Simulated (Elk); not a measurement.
An Elk run on Ag with settings drawn from a wide range, so not all are converged; totals and levels move with the basis, and no second program has checked them. All numbers below come from DFT, Wu-Cohen GGA, all-electron APW+lo, Dirac cores, scalar-relativistic bands (Elk 11.2.3 with local patches). Elk's input is in atomic units.

Command: `OMP_NUM_THREADS=1 elk` The run took 21 s on 1 thread of Arm Neoverse V2, on a shared host, peak memory 0.06 GiB.

```
tasks
  0
  110
  115
  10

xctype
  26

rgkmax
  7.5

gmaxvr
  12

lmaxapw
  8

lmaxo
  8

lmaxi
  2

nrmtscf
  1.5

nempty
  6

epspot
  1e-05

epsengy
  0.0001

maxscl
  100

swidth
  0.001

stype
  0

lradstp
  4

mixtype
  3

hmaxvr
  4

tforce
  .false.

lorbcnd
  .true.

sppath
  './'

avec
  0.00000000000 3.85202672315 3.85202672315
  3.85202672315 0.00000000000 3.85202672315
  3.85202672315 3.85202672315 0.00000000000

atoms
  1
  'Ag.in'
  1
  0.000000000000 0.000000000000 0.000000000000   0.000 0.000 0.000

ngridk
  14 14 14

wplot
  120 100 1
  -0.55 0.3
```

Muffin-tin radii in the species files: Ag 2.40 bohr.

The cell is the one relaxed in the Materials Project (mp-124), not relaxed further here; entries there can be hypothetical. The listed cell was then made from it by scaling, straining or moving an atom.

**Question.** What does the run give?

**Answer.** It converged; total energy -5316.6181 Ha, charge error 0.0002 e; sphere charges Ag 45.49 e; gap none; Ag core levels 1s 25309.6, 2s 3723.2, 2p1/2 3460.5, 2p3/2 3285.1, 3s 680.0, 3p1/2 575.5, 3p3/2 544.5, 3d3/2 359.1, 3d5/2 352.9 eV below the Fermi level; 15 SCF iterations.
